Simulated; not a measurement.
## Field gradients at the nuclei in Ba3MgNb2O9

The cell is an entry of the Crystallography Open Database (COD) whose atoms were relaxed with PBE, the cell held.

Space group P-3m1 (No. 164); a = 5.7740, c = 7.0868 Å, γ = 120.00°.

```csv
site,Wyckoff,site symmetry,x,y,z
Ba1,2d,3m.,0.3333,0.6667,0.6669
Ba3,1a,-3m.,0.0000,0.0000,0.0000
Mg,1b,-3m.,0.0000,0.0000,0.5000
Nb,2d,3m.,0.3333,0.6667,0.1791
O7,6i,.m.,0.1712,0.8288,0.3262
O13,3e,.2/m.,0.5000,0.0000,0.0000
```

One atom of each set is listed.

Method: Kohn–Sham DFT, PBE, plane waves and PAW, scalar-relativistic, 420 eV cutoff, Γ-centred 4×4×3 k-points, Fermi–Dirac smearing 0.02 eV.

Conventions: |V_zz| ≥ |V_yy| ≥ |V_xx|, η = (V_xx − V_yy)/V_zz, C_Q = eQV_zz/h.

¹³⁷Ba: I = 3/2, Q = 236.0 mb; Mg-25: I = 5/2, Q = 199.4 mb; ⁹³Nb: I = 9/2, Q = -320.0 mb; ¹⁷O: I = 5/2, Q = -25.58 mb. Nuclear quadrupole moments: year-2017 set (Pyykkö).

Question: Which values are expected at the nuclei?

Answer: 

| site | atoms | first shell | V_zz (10²¹ V/m²) | η | C_Q (MHz) |
| --- | --- | --- | --- | --- | --- |
| Ba1 | 2 | 12 O at 2.89–2.91 Å | 0.25 | 0.00 | 1.45 |
| Ba3 | 1 | 12 O at 2.88–2.89 Å | -0.14 | 0.00 | -0.800 |
| Mg | 1 | 6 O at 2.11 Å | -0.11 | 0.00 | -0.541 |
| Nb | 2 | 6 O at 1.93–2.09 Å | 0.95 | 0.00 | -7.34 |
| O7 | 6 | 1 Nb at 1.93 Å, 1 Mg at 2.11 Å, angle 177°; also 4 Ba at 2.88–2.91 Å | -0.54 | 0.66 | 0.335 |
| O13 | 3 | 2 Nb at 2.09 Å, angle 180°; also 4 Ba at 2.89 Å | 1.63 | 0.02 | -1.01 |

An axis of threefold or higher order runs through Ba1, Ba3, Mg and Nb, so V_zz lies along it and η is zero.

Without spin–orbit coupling (the program notes it for Ba and Nb) the gradients can shift by some per cent, and by up to a factor of two, as the program warns. The database positions were far from equilibrium, so the relaxed structure may not be the compound's real one.

Run time: the run behind this (15 atoms in its input) needed 64 s on one thread of Arm Neoverse V1. Command: `dft run input.yaml --threads 1 --pin off --max-ram 2560MiB --backend cpu --events-out ev --progress --plain --runs-dir out`. The host was shared, so the time is rough. The program was a development build.
